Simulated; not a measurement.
ZrO2: Sc on a Zr site

All numbers are calculated (PBE, collinear spin where a state has unpaired electrons to hold, no spin-orbit coupling; PAW set soft_2, 420 eV, k-mesh 2×2×2 shifted by half a step), not measured.

The relaxed host crystal (Kohn–Sham gap 3.65 eV over the whole zone):

```
Zr O
1.0
     5.18957    0.00000   -0.01199
     0.00000    5.24208    0.00000
    -0.89213    0.00000    5.30374
Zr O
4 8
Direct
  0.72423 0.95621 0.78997
  0.72423 0.54379 0.28997
  0.27577 0.45621 0.71003
  0.27577 0.04379 0.21003
  0.06498 0.17365 0.85000
  0.06498 0.32635 0.35000
  0.54902 0.25675 0.02447
  0.45098 0.75675 0.47553
  0.54902 0.24325 0.52447
  0.45098 0.74325 0.97553
  0.93502 0.67365 0.65000
  0.93502 0.82635 0.15000
```

Supercell of 24 atoms, rows of the matrix [[-1,0,-1],[1,1,0],[1,-1,0]] times the cell vectors; Sc on a Zr site at (0.724, 0.956, 0.790) in fractions of the cell above. Atoms are relaxed at the host's cell; charged cells sit in a uniform background. The cell loses 1 of its 8 Zr, so this is a heavily doped crystal.

Distances from the Sc atom (Å), by shell of the perfect crystal:

| shell | perfect crystal | charge 0 | charge -1 |
| --- | --- | --- | --- |
| 2 O | 2.07 (2.06 to 2.08) | 2.09 | 2.08 |
| 3 O | 2.17 | 2.20 (2.19 to 2.21) | 2.20 (2.16 to 2.23) |
| 2 O | 2.28 (2.27 to 2.30) | 2.31 (2.30 to 2.32) | 2.34 |

```tsv
charge	moment of the cell (μB)	moment on Sc (μB)	gap of the cell on the mesh (eV)	carriers
0	0.50	0.00	0.00	in a band of the host or near its edge
-1	0.00	0.00	3.83	none in the bands
```

On this mesh the host's own supercell has a gap of 3.85 eV.

At charge 0 a carrier lies in a band of the host or at its edge (levels aligned by the semicore states), so it isn't shown to be bound to the defect (semilocal functionals spread carriers too far and can miss a bound one), and no level is taken from that state.

No formation energy is given, since the neutral cell holds a carrier in a band.

Caveats: semilocal functionals make gaps too small, which shifts levels too; small supercell, so energies and levels can be off by tenths of an eV; only one start was made, so other minima are possible.

Scandium acts here as an acceptor: trivalent Sc supplies one electron fewer than the tetravalent Zr it replaces, and the neutral cell is left with a hole in the valence band, which is mainly O 2p. The absence of a moment on Sc fits a d-empty Sc(III) ion. The cell moment of 0.50 μB falls short of the full spin of one hole, which suggests a partly polarised, band-like carrier.

Adding an electron fills the band and restores a gap of 3.83 eV, close to the host's 3.85 eV. Sc therefore leaves no evident deep level in this charge state, its empty 3d states probably lying among the Zr 4d conduction states.

The mean Sc–O distance exceeds the host value in every shell and in both charge states, as expected for a slightly larger cation with a weaker electrostatic pull on oxygen. In real Sc-doped zirconia, oxygen vacancies usually compensate the acceptors; their binding to Sc and the resulting ionic conduction are not addressed by these cells.

Cost: 6 of the runs behind this needed 1.3 to 95 s of wall time each (median 18 s), on 8 threads of Arm Neoverse V2. For example: PBE single point (24 atoms), 1.3 s; PBE cell relaxation (12 atoms), 22 s; PBE relaxation (2 runs, 24 atoms), 14 to 71 s each; PBE phonon run, 95 s. Launch command: `dft run input.yaml --threads 8 --pin off --max-ram 16384MiB --backend cpu --events-out ev --progress --plain --runs-dir out`. Each time covers all that its run computed. The machines were shared, and the program was a development build.
